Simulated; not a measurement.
# LaBi (Fm-3m): settings compared

The runs below take LaBi through relaxation of cell and atoms, with RPBE, revPBE, BLYP, r2SCAN.

Everything below comes from runs of the program. Logs are shortened: lines on timing, memory, paths and dates and some standing lists are left out, and cuts for length are marked.

## (1) Starting point

The structure is cubic, space group Fm-3m (No. 225). Conventional cell: a = 6.565 Å, b = 6.565 Å, c = 6.565 Å, α = 90.00°, β = 90.00°, γ = 90.00°. Bi (site symmetry m-3m) is surrounded by 6 La at 3.28 Å. La (site symmetry m-3m) has 6 Bi at 3.28 Å as nearest neighbours.

## (2) Relaxation of cell and atoms, RPBE

File input.yaml:

```yaml
crystal:
  lattice:
    - [0.0, 3.2825, 3.2825]
    - [3.2825, 0.0, 3.2825]
    - [3.2825, 3.2825, 0.0]
  atoms:
    - { symbol: Bi, position: [0.5, 0.5, 0.5] }
    - { symbol: La, position: [0.0, 0.0, 0.0] }
hamiltonian:
  xc: rpbe
  pseudopotentials: { kind: paw }
kpoints:
  mp_grid: { grid: [7, 7, 7] }
scf:
  occupations: { method: fermi_dirac, width: 0.05 }
output:
  forces: true
  stress: true
  eigenvalues: true
relax:
  f_tol: 0.01
  max_steps: 40
  cell: { stress_tol: 0.05 }
```

Potentials or basis: built-in PAW.

Run with:

```console
$ dft run input.yaml --threads 2 --pin off --max-ram 5632MiB --backend cpu --events-out ev --progress --plain --runs-dir out
```

The log of the run:

```text
Warning: RAYON_NUM_THREADS=2 ignored (pool sized by the plan → 2); use --threads N
Engine: dft, x86_64-unknown-linux-gnu
Pseudopotentials: kind: paw
Pseudopotential: Bi, paw, valence charge 15, recommended cutoff 420 eV (normal), Bi.paw
Pseudopotential: La, paw, valence charge 11, recommended cutoff 420 eV (normal), La.paw
Functional definition: RPBE
  parameter kappa = 0.804
  parameter beta = 0.06672455060314922
  exchange = rpbe_x(kappa = kappa, mu = beta*pi^2/3)
  correlation = pbe_c(beta = beta)
Crystal: 2 atoms, lattice volume = 70.737 Å³
Basis set: ecut = 420 eV, 1411 PW (Γ), exchange–correlation on 64×64×64 points (8 copies of the dense FFT grid, shifted against one another)
Bands: 17, of which v1, the nominal top of the filled ones, is band 13 counted from 1 (12 counted from 0)
Symmetry: 48 space group operations
Space group: Fm-3m (ITA 225), of the structure as read, at distance tolerance 4.1e-5 Å
k-points: 20 of 343
Non-local potential: Bi, projectors of the file, l = 0: 2, l = 1: 2, l = 2: 2, l = 3: 2
Non-local potential: La, projectors of the file, l = 0: 3, l = 1: 2, l = 2: 2, l = 3: 3
PAW form: soft (Blöchl's): semilocal exchange-correlation on the pseudo side does not see the compensation charge
PAW frozen core: Bi, regenerated for the run's functional, and the local potential with it (the file was generated under x = pbe(κ = 0.804, μ = 0.2195149727645171), c = pbe(β = 0.06672455060314922))
PAW frozen core: La, regenerated for the run's functional, and the local potential with it (the file was generated under x = pbe(κ = 0.804, μ = 0.2195149727645171), c = pbe(β = 0.06672455060314922))
PAW one-centre angular grid: Bi, 590 points (default); XC on 64 Gauss nodes
PAW one-centre angular grid: La, 590 points (default); XC on 64 Gauss nodes
Initial density: superposition of atomic densities (neutral atoms: chi_scale 0, normalization atom), corrected by the library's trained network
Initial wavefunctions: pseudopotential atomic-orbital guess
Functional: x = rpbe, c = pbe(β = 0.06672455060314922)
SCF iter   1: F=—  HF=-18673.945597 eV  |F-HF|=—  |Δ(HF+E_count)|=         —  Δρ=2.00e-3  dr2=3.68e-3  ethr=1.77e-3  ⟨swp⟩=4.1  Hψ=1424  notcnv=0
preconditioner: auto → none  [insulator: Δε(μ)=0.302 eV  Ē_g=5.356 eV  σ=0.050 eV  W_gap=0.78  n_scr=14 (ndim 8)  ℏωp=12.5 eV  f_vac=0.000  D(μ)=0.30/eV (n_scr^D=0)  ε∞_Penn≈6.4]
SCF iter   2: F=—  HF=-18673.946209 eV  |F-HF|=—  |Δ(HF+E_count)|=   6.12e-4  Δρ=9.75e-4  dr2=1.33e-3  ethr=1.42e-5  ⟨swp⟩=2.8  Hψ=892  notcnv=0
SCF iter   3: F=—  HF=-18673.945913 eV  |F-HF|=—  |Δ(HF+E_count)|=   2.96e-4  Δρ=5.27e-4  dr2=9.08e-5  ethr=5.12e-6  ⟨swp⟩=2.5  Hψ=661  notcnv=0
SCF iter   4: F=—  HF=-18673.946033 eV  |F-HF|=—  |Δ(HF+E_count)|=   1.21e-4  Δρ=1.12e-4  dr2=1.88e-5  ethr=3.49e-7  ⟨swp⟩=2.0  Hψ=588  notcnv=0
SCF iter   5: F=—  HF=-18673.946027 eV  |F-HF|=—  |Δ(HF+E_count)|=   6.23e-6  Δρ=3.02e-5  dr2=1.07e-6  ethr=7.23e-8  ⟨swp⟩=2.0  Hψ=433  notcnv=0
SCF iter   6: F=-18673.946027 eV  HF=-18673.946027 eV  |F-HF|=1.83e-8  |Δ(HF+E_count)|=   9.74e-8  Δρ=7.79e-6  dr2=3.14e-8  ethr=3.85e-10  ⟨swp⟩=4.2  Hψ=1714  notcnv=0
SCF 1 converged in 6 iterations: F = -18673.946027 eV  dr2 = 3.14e-8
relax step   1: F+E_penalty+E_count = -18673.94602696 eV  Δ(F+E_penalty+E_count) = +0.000e0 eV  max|allowed force component| = 4.326e-29 eV/Å  Δτ_max = 0.0000 Å  P = +3.711 GPa  Ω = 70.737 Å³  (6 SCF iters, dr2 threshold 1.00e-7 eV, accepted)
Crystal: 2 atoms, lattice volume = 79.011 Å³
Basis set: ecut = 420 eV, 1471 PW (Γ), exchange–correlation on 64×64×64 points (8 copies of the dense FFT grid, shifted against one another)
Initial density: handed on by an earlier stage of this run
Initial wavefunctions: those handed on with the density
iter 1 solved again at ethr=1.57e-4 eV; its pass at ethr=3.10e-3 eV (dr2=4.09e-2 eV) is discarded
SCF iter   1: F=—  HF=-18674.003946 eV  |F-HF|=—  |Δ(HF+E_count)|=         —  Δρ=4.65e-3  dr2=4.56e-2  ethr=1.57e-4  ⟨swp⟩=1.7  Hψ=2986  notcnv=0
preconditioner: auto → none  [insulator: Δε(μ)=0.223 eV  Ē_g=5.056 eV  σ=0.050 eV  W_gap=0.54  n_scr=14 (ndim 8)  ℏωp=11.8 eV  f_vac=0.000  D(μ)=0.24/eV (n_scr^D=0)  ε∞_Penn≈6.5]
SCF iter   2: F=—  HF=-18673.992498 eV  |F-HF|=—  |Δ(HF+E_count)|=   1.14e-2  Δρ=2.87e-3  dr2=1.17e-2  ethr=1.57e-4  ⟨swp⟩=3.4  Hψ=755  notcnv=0
SCF iter   3: F=—  HF=-18673.989518 eV  |F-HF|=—  |Δ(HF+E_count)|=   2.98e-3  Δρ=8.25e-4  dr2=5.74e-4  ethr=4.48e-5  ⟨swp⟩=4.2  Hψ=776  notcnv=0
SCF iter   4: F=—  HF=-18673.989589 eV  |F-HF|=—  |Δ(HF+E_count)|=   7.18e-5  Δρ=3.30e-4  dr2=7.70e-5  ethr=2.21e-6  ⟨swp⟩=2.0  Hψ=410  notcnv=0
SCF iter   5: F=—  HF=-18673.989634 eV  |F-HF|=—  |Δ(HF+E_count)|=   4.47e-5  Δρ=4.79e-5  dr2=2.56e-6  ethr=2.96e-7  ⟨swp⟩=2.0  Hψ=559  notcnv=0
SCF iter   6: F=-18673.989635 eV  HF=-18673.989635 eV  |F-HF|=2.10e-8  |Δ(HF+E_count)|=   1.14e-6  Δρ=6.20e-6  dr2=2.25e-8  ethr=7.69e-10  ⟨swp⟩=6.0  Hψ=2106  notcnv=0
SCF 2 converged in 6 iterations: F = -18673.989635 eV  dr2 = 2.25e-8
relax step   2: F+E_penalty+E_count = -18673.98963527 eV  Δ(F+E_penalty+E_count) = -4.361e-2 eV  max|allowed force component| = 2.609e-28 eV/Å  Δτ_max = 0.0000 Å  P = -1.500 GPa  Ω = 79.011 Å³  energy of the carried Pulay correction = -7.281e-4 eV  (6 SCF iters, dr2 threshold 2.00e-7 eV, accepted)
Crystal: 2 atoms, lattice volume = 76.438 Å³
Basis set: ecut = 420 eV, 1459 PW (Γ), exchange–correlation on 64×64×64 points (8 copies of the dense FFT grid, shifted against one another)
iter 1 solved again at ethr=1.04e-5 eV; its pass at ethr=3.10e-3 eV (dr2=2.70e-3 eV) is discarded
SCF iter   1: F=—  HF=-18674.004732 eV  |F-HF|=—  |Δ(HF+E_count)|=         —  Δρ=1.32e-3  dr2=3.41e-3  ethr=1.04e-5  ⟨swp⟩=2.0  Hψ=2848  notcnv=0
preconditioner: auto → none  [insulator: Δε(μ)=0.260 eV  Ē_g=4.999 eV  σ=0.050 eV  W_gap=0.71  n_scr=14 (ndim 8)  ℏωp=12.0 eV  f_vac=0.000  D(μ)=0.29/eV (n_scr^D=0)  ε∞_Penn≈6.8]
SCF iter   2: F=—  HF=-18674.003867 eV  |F-HF|=—  |Δ(HF+E_count)|=   8.65e-4  Δρ=7.83e-4  dr2=8.05e-4  ethr=1.04e-5  ⟨swp⟩=2.5  Hψ=676  notcnv=0
SCF iter   3: F=—  HF=-18674.003652 eV  |F-HF|=—  |Δ(HF+E_count)|=   2.16e-4  Δρ=2.47e-4  dr2=4.24e-5  ethr=3.10e-6  ⟨swp⟩=2.8  Hψ=691  notcnv=0
SCF iter   4: F=—  HF=-18674.003674 eV  |F-HF|=—  |Δ(HF+E_count)|=   2.28e-5  Δρ=8.14e-5  dr2=4.45e-6  ethr=1.63e-7  ⟨swp⟩=2.0  Hψ=449  notcnv=0
SCF iter   5: F=-18674.003677 eV  HF=-18674.003677 eV  |F-HF|=3.13e-8  |Δ(HF+E_count)|=   2.26e-6  Δρ=1.11e-5  dr2=1.14e-7  ethr=7.69e-10  ⟨swp⟩=5.3  Hψ=2012  notcnv=0
SCF 3 converged in 5 iterations: F = -18674.003677 eV  dr2 = 1.14e-7
relax step   3: F+E_penalty+E_count = -18674.00367662 eV  Δ(F+E_penalty+E_count) = -1.404e-2 eV  max|allowed force component| = 5.542e-29 eV/Å  Δτ_max = 0.0000 Å  P = -0.183 GPa  Ω = 76.438 Å³  energy of the carried Pulay correction = -5.104e-4 eV  (5 SCF iters, dr2 threshold 2.00e-7 eV, accepted)
Crystal: 2 atoms, lattice volume = 76.134 Å³
iter 1 solved again at ethr=7.95e-8 eV; its pass at ethr=3.10e-3 eV (dr2=2.07e-5 eV) is discarded
SCF iter   1: F=—  HF=-18674.003891 eV  |F-HF|=—  |Δ(HF+E_count)|=         —  Δρ=1.62e-4  dr2=4.98e-5  ethr=7.95e-8  ⟨swp⟩=3.2  Hψ=2884  notcnv=0
eigensolver tolerance schedule calibrated: the retry pair's looser diagonalisation under-reported the residual by θ = 0.59 (0.13/decade); ethr = c·dr2/N_el runs at the constant in force after the calibration composes with the one it found (an armed cap, an earlier calibration), c = 6.2e-2
preconditioner: auto → none  [insulator: Δε(μ)=0.248 eV  Ē_g=5.043 eV  σ=0.050 eV  W_gap=0.68  n_scr=14 (ndim 8)  ℏωp=12.0 eV  f_vac=0.000  D(μ)=0.29/eV (n_scr^D=0)  ε∞_Penn≈6.7]
SCF iter   2: F=—  HF=-18674.003892 eV  |F-HF|=—  |Δ(HF+E_count)|=   1.06e-6  Δρ=9.57e-5  dr2=1.20e-5  ethr=7.95e-8  ⟨swp⟩=2.9  Hψ=605  notcnv=0
SCF iter   3: F=—  HF=-18674.003889 eV  |F-HF|=—  |Δ(HF+E_count)|=   3.04e-6  Δρ=3.25e-5  dr2=7.05e-7  ethr=2.84e-8  ⟨swp⟩=2.5  Hψ=627  notcnv=0
SCF iter   4: F=-18674.003889 eV  HF=-18674.003889 eV  |F-HF|=3.72e-8  |Δ(HF+E_count)|=   2.28e-7  Δρ=1.10e-5  dr2=8.26e-8  ethr=1.99e-10  ⟨swp⟩=6.3  Hψ=1685  notcnv=0
SCF 4 converged in 4 iterations: F = -18674.003889 eV  dr2 = 8.26e-8
relax step   4: F+E_penalty+E_count = -18674.00388949 eV  Δ(F+E_penalty+E_count) = -2.129e-4 eV  max|allowed force component| = 5.946e-29 eV/Å  Δτ_max = 0.0000 Å  P = -0.012 GPa  Ω = 76.134 Å³  energy of the carried Pulay correction = -4.841e-4 eV  (4 SCF iters, dr2 threshold 8.39e-8 eV, accepted)
Initial wavefunctions: pseudopotential atomic-orbital guess (no wavefunctions were taken with the density)
iter 1 solved again at ethr=4.20e-7 eV; its pass at ethr=3.10e-3 eV (dr2=1.09e-4 eV) is discarded
SCF iter   1: F=—  HF=-18674.002823 eV  |F-HF|=—  |Δ(HF+E_count)|=         —  Δρ=3.36e-4  dr2=2.74e-6  ethr=4.20e-7  ⟨swp⟩=3.1  Hψ=2554  notcnv=0
preconditioner: auto → none  [insulator: Δε(μ)=0.244 eV  Ē_g=5.047 eV  σ=0.050 eV  W_gap=0.67  n_scr=14 (ndim 8)  ℏωp=12.0 eV  f_vac=0.000  D(μ)=0.29/eV (n_scr^D=0)  ε∞_Penn≈6.7]
SCF iter   2: F=—  HF=-18674.003942 eV  |F-HF|=—  |Δ(HF+E_count)|=   1.12e-3  Δρ=1.68e-4  dr2=6.09e-7  ethr=1.05e-8  ⟨swp⟩=2.4  Hψ=574  notcnv=0
SCF iter   3: F=—  HF=-18674.004295 eV  |F-HF|=—  |Δ(HF+E_count)|=   3.52e-4  Δρ=3.84e-5  dr2=1.80e-7  ethr=2.34e-9  ⟨swp⟩=2.0  Hψ=579  notcnv=0
SCF iter   4: F=—  HF=-18674.004312 eV  |F-HF|=—  |Δ(HF+E_count)|=   1.73e-5  Δρ=1.03e-5  dr2=1.79e-8  ethr=6.93e-10  ⟨swp⟩=2.6  Hψ=620  notcnv=0
SCF iter   5: F=—  HF=-18674.004313 eV  |F-HF|=—  |Δ(HF+E_count)|=   1.17e-6  Δρ=2.64e-6  dr2=2.23e-10  ethr=6.90e-11  ⟨swp⟩=2.0  Hψ=540  notcnv=0
SCF iter   6: F=-18674.004313 eV  HF=-18674.004313 eV  |F-HF|=9.46e-10  |Δ(HF+E_count)|=   8.83e-8  Δρ=3.27e-7  dr2=1.97e-11  ethr=1.00e-12  ⟨swp⟩=5.2  Hψ=1992  notcnv=0
SCF 5 converged in 6 iterations: F = -18674.004313 eV  dr2 = 1.97e-11
relax step   5: F+E_penalty+E_count = -18674.00431307 eV  Δ(F+E_penalty+E_count) = -4.236e-4 eV  max|allowed force component| = 6.354e-29 eV/Å  Δτ_max = 0.0000 Å  P = -0.015 GPa  Ω = 76.134 Å³  stress off target by 1.50e-2 GPa  SCF on the basis re-selected at this cell (its energy is not comparable with the rows above)  (6 SCF iters)
basis re-selected at this cell: Δ(F+E_penalty+E_count) = -4.236e-4 eV, ΔP = -0.003 GPa vs the last step (what re-selecting the basis moved, of the pressure what is left beyond the Pulay correction that the steps carried, after the strain that the cell walked since its last selection, with what the two solves' SCF thresholds leave and, on support functions, any second-order correction that the steps lacked; it is no measure of the basis error at this ecutwfc). This SCF's stress stands 1.50e-2 GPa from its target on what of the cell is left free (relax.cell.stress_tol is 5.00e-2 GPa) and its largest allowed force component is 6.35e-29 eV/Å (relax.f_tol is 1.00e-2 eV/Å): within both
SCF converged after 6 iterations
Free energy (F): -18674.004313 eV
Harris-Foulkes:  -18674.004313 eV  (|F-HF|=9.46e-10)
Internal energy: -18674.001889 eV  (E = F + TS)
E sigma→0 (E₀):  -18674.003101 eV
Entropy (-TS):   -0.002424 eV (-1.212 meV/atom)
Fermi energy:    9.452704 eV
--- Per-component energies (eV) ---
  E_band       = -164.315443
  E_kinetic    = 493.544503
  E_local      = -2014.072086  (includes V_loc(G=0)·N_el)
  E_nonlocal   = 652.672904
  E_hartree    = 671.572493
  E_xc         = -289.480212
  E_vxc        = -289.741511  (∫ρ·V_xc dr)
  E_paw        = -16105.763890  (= ΣΔE_a)
  E_vpaw       = -349.863761  (= ΣTr[D̂ρ^β])
  E_aug_tail   = -0.000414  (compensation charges beyond the density's cutoff)
  E_ewald      = -2082.476908
  E_core_change = 0.001723  (= ΣΔE_core)
  E_smearing   = -0.002424  (= −TS)
  E_closure    = 0.000000  (closes the sum)
  Σ components = -18674.004313   (vs F -18674.004313, Δ=0.00e0)
--- Forces (eV/Å), atoms counted from 1 ---
  atom   1  Bi     0.00000000    -0.00000000    -0.00000000
  atom   2  La    -0.00000000     0.00000000     0.00000000
  max |Σ_I F_I| component: 1.25e-28 eV/Å
--- Stress (GPa, compression-positive) ---
       -0.015037      -0.000000       0.000000
        0.000000      -0.015037      -0.000000
       -0.000000      -0.000000      -0.015037
  P = ⅓ Tr σ = -0.0150 GPa (-0.150 kbar)
--- Band table (eV; the first three rows and the last of 20) ---
  k-point 0: bands = ["-23.5003", "-12.1999", "-12.1999", "-12.1587", "-12.1587", "-12.1587", "-7.1276", "-7.1276", "-7.1276", "-0.7916", "9.6572", "9.6572", "9.6572", "10.7143", "10.7143", "10.7143", "11.0279"]
  k-point 1: bands = ["-23.4983", "-12.2024", "-12.2024", "-12.1586", "-12.1579", "-12.1579", "-7.1752", "-7.1231", "-7.1231", "-0.6438", "8.6333", "9.1302", "9.1302", "10.6681", "10.8646", "10.8646", "11.1743"]
  k-point 2: bands = ["-23.4938", "-12.2080", "-12.2080", "-12.1584", "-12.1560", "-12.1560", "-7.2776", "-7.1130", "-7.1130", "-0.2950", "7.2917", "8.4060", "8.4060", "10.7416", "11.0545", "11.0545", "11.2540"]
  k-point 19: bands = ["-23.4876", "-12.2068", "-12.1948", "-12.1572", "-12.1550", "-12.1509", "-7.2477", "-7.2434", "-7.1656", "-0.2016", "7.5743", "7.9888", "8.2266", "10.7883", "11.0134", "11.1680", "11.1905"]
--- Relaxed structure (4 steps of the walk, 4 accepted, 1 SCFs on fresh bases) ---
  F+E_penalty+E_count = -18674.00431307 eV   max|allowed force component| = 6.354e-29 eV/Å   (the final SCF, on the basis selected at the relaxed cell)
  cell:  # Å, volume = 76.1335 Å³
    - [-2.165533063060969e-34, 3.3639433725989782, 3.3639433725989782]
    - [3.3639433725989782, -2.6113782177786443e-34, 3.3639433725989782]
    - [3.3639433725989782, 3.3639433725989782, -1.1783047826071053e-33]
  atoms:
    - { symbol: Bi, position: [0.5, 0.5, 0.5] }
    - { symbol: La, position: [2.0779899120307138e-35, -9.778776056386632e-36, -3.1781022184240983e-35] }
```

It took 1.9 s on 2 threads of AMD EPYC 9R45 (Zen 5), shared host; peak memory 0.45 GiB.

Results:

```
Free energy                            : -18674.0043 eV
Relaxed volume                         : 38.07 Å³/atom
Relaxed cell                           : a = 4.757 Å, b = 4.757 Å, c = 4.757 Å, α = 60.00°, β = 60.00°, γ = 60.00°
Space group after relaxing (to 0.05 Å) : Fm-3m (No. 225)
Energy gained by relaxing              : 29.1 meV/atom
Ionic steps                            : 5
Pressure after relaxing                : 0.0 GPa
Band gap on the k mesh                 : none (metal or under the smearing width)
```

Step by step:
```csv
step,energy change (eV),largest force (eV/Å),volume (Å³)
1,0.0000,0.0000,70.74
2,-0.0436,0.0000,79.01
3,-0.0576,0.0000,76.44
4,-0.0579,0.0000,76.13
5,-0.0583,0.0000,76.13
```

Final structure:
```yaml
crystal:
  lattice:
    - [0.00000, 3.36394, 3.36394]
    - [3.36394, 0.00000, 3.36394]
    - [3.36394, 3.36394, 0.00000]
  atoms:
    - { symbol: Bi, position: [0.50000, 0.50000, 0.50000] }
    - { symbol: La, position: [0.00000, 0.00000, 0.00000] }
```

Levels at points of the mesh, in eV from the Fermi level:
```tsv
k point	band 9	band 10	band 11	band 12	band 13	band 14	band 15	band 16	band 17
(0.00, 0.00, 0.00)	-16.58	-10.24	0.20	0.20	0.20	1.26	1.26	1.26	1.58
```

Caveat: the plane-wave basis is chosen anew once the cell has moved, so the energies of steps on either side of that aren't comparable; spin-orbit coupling is left out, which moves the levels of the heavy elements; the PAW data sets come from PBE, with cores solved anew for the run's functional, which leaves a small shift of forces and pressure. RPBE and its kin give volumes clearly too large for solids.

## (3) Relaxation of cell and atoms, revPBE

input.yaml: that of step 2 with these lines changed.

```diff
@@ -9,3 +9,3 @@
 hamiltonian:
-  xc: rpbe
+  xc: revpbe
   pseudopotentials: { kind: paw }
```

Potentials or basis: built-in PAW.

Run with:

```console
$ dft run input.yaml --threads 2 --pin off --max-ram 5632MiB --backend cpu --events-out ev --progress --plain --runs-dir out
```

It took 1.9 s on 2 threads of AMD EPYC 9R45 (Zen 5), shared host; peak memory 0.43 GiB.

The run converged. Its results:

* Free energy: -18666.7402 eV
* Relaxed volume: 37.75 Å³/atom
* Relaxed cell: a = 4.744 Å, b = 4.744 Å, c = 4.744 Å, α = 60.00°, β = 60.00°, γ = 60.00°
* Space group after relaxing (to 0.05 Å): Fm-3m (No. 225)
* Energy gained by relaxing: 23.1 meV/atom
* Ionic steps: 5
* Pressure after relaxing: 0.0 GPa
* Band gap on the k mesh: none (metal or under the smearing width)

Step by step:
```
step  energy change (eV)  largest force (eV/Å)  volume (Å³)
   1              0.0000                0.0000        70.74
   2             -0.0339                0.0000        78.10
   3             -0.0458                0.0000        75.75
   4             -0.0459                0.0000        75.50
   5             -0.0463                0.0000        75.50
```

Final structure:
```cif
data_structure
_symmetry_space_group_name_H-M 'P 1'
_symmetry_Int_Tables_number 1
_cell_length_a 4.7441
_cell_length_b 4.7441
_cell_length_c 4.7441
_cell_angle_alpha 60.000
_cell_angle_beta 60.000
_cell_angle_gamma 60.000
_cell_volume 75.50
loop_
_atom_site_label
_atom_site_type_symbol
_atom_site_fract_x
_atom_site_fract_y
_atom_site_fract_z
_atom_site_occupancy
Bi1 Bi 0.50000 0.50000 0.50000 1
La1 La 0.00000 0.00000 0.00000 1
```

Levels at points of the mesh, in eV from the Fermi level:
```
           k point  band 9  band 10  band 11  band 12  band 13  band 14  band 15  band 16  band 17
(0.00, 0.00, 0.00)  -16.54   -10.26     0.22     0.22     0.22     1.27     1.27     1.27     1.60
```

Caveat: the plane-wave basis is chosen anew once the cell has moved, so the energies of steps on either side of that aren't comparable; spin-orbit coupling is left out, which moves the levels of the heavy elements; the PAW data sets come from PBE, with cores solved anew for the run's functional, which leaves a small shift of forces and pressure. revPBE gives volumes clearly too large for solids.

## (4) Relaxation of cell and atoms, BLYP

input.yaml: that of step 3 with these lines changed.

```diff
@@ -9,3 +9,3 @@
 hamiltonian:
-  xc: revpbe
+  xc: blyp
   pseudopotentials: { kind: paw }
```

Run with:

```console
$ dft run input.yaml --threads 2 --pin off --max-ram 5632MiB --backend cpu --events-out ev --progress --plain --runs-dir out
```

It took 2 s on 2 threads of AMD EPYC 9R45 (Zen 5), shared host; peak memory 0.46 GiB.

The run converged. Its results:

| Property | Result |
| --- | --- |
| Free energy | -18696.5718 eV |
| Relaxed volume | 39.16 Å³/atom |
| Relaxed cell | a = 4.803 Å, b = 4.803 Å, c = 4.803 Å, α = 60.00°, β = 60.00°, γ = 60.00° |
| Space group after relaxing (to 0.05 Å) | Fm-3m (No. 225) |
| Energy gained by relaxing | 58.4 meV/atom |
| Ionic steps | 5 |
| Pressure after relaxing | 0.0 GPa |
| Band gap on the k mesh | none (metal or under the smearing width) |

The path:
```tsv
step	energy change (eV)	largest force (eV/Å)	volume (Å³)
1	0.0000	0.0000	70.74
2	-0.0990	0.0000	81.59
3	-0.1153	0.0000	78.86
4	-0.1158	0.0000	78.32
5	-0.1167	0.0000	78.32
```

Final structure:
```yaml
crystal:
  lattice:
    - [0.00000, 3.39589, 3.39589]
    - [3.39589, 0.00000, 3.39589]
    - [3.39589, 3.39589, 0.00000]
  atoms:
    - { symbol: Bi, position: [0.50000, 0.50000, 0.50000] }
    - { symbol: La, position: [0.00000, 0.00000, 0.00000] }
```

Levels at points of the mesh, in eV from the Fermi level:
```
           k point  band 10  band 11  band 12  band 13  band 14  band 15  band 16  band 17
(0.00, 0.00, 0.00)   -10.33     0.06     0.06     0.06     1.18     1.18     1.18     1.36
```

Caveat: the plane-wave basis is chosen anew once the cell has moved, so the energies of steps on either side of that aren't comparable; spin-orbit coupling is left out, which moves the levels of the heavy elements; the PAW data sets come from PBE, with cores solved anew for the run's functional, which leaves a small shift of forces and pressure.

(Part 1 of 2 ends here.)
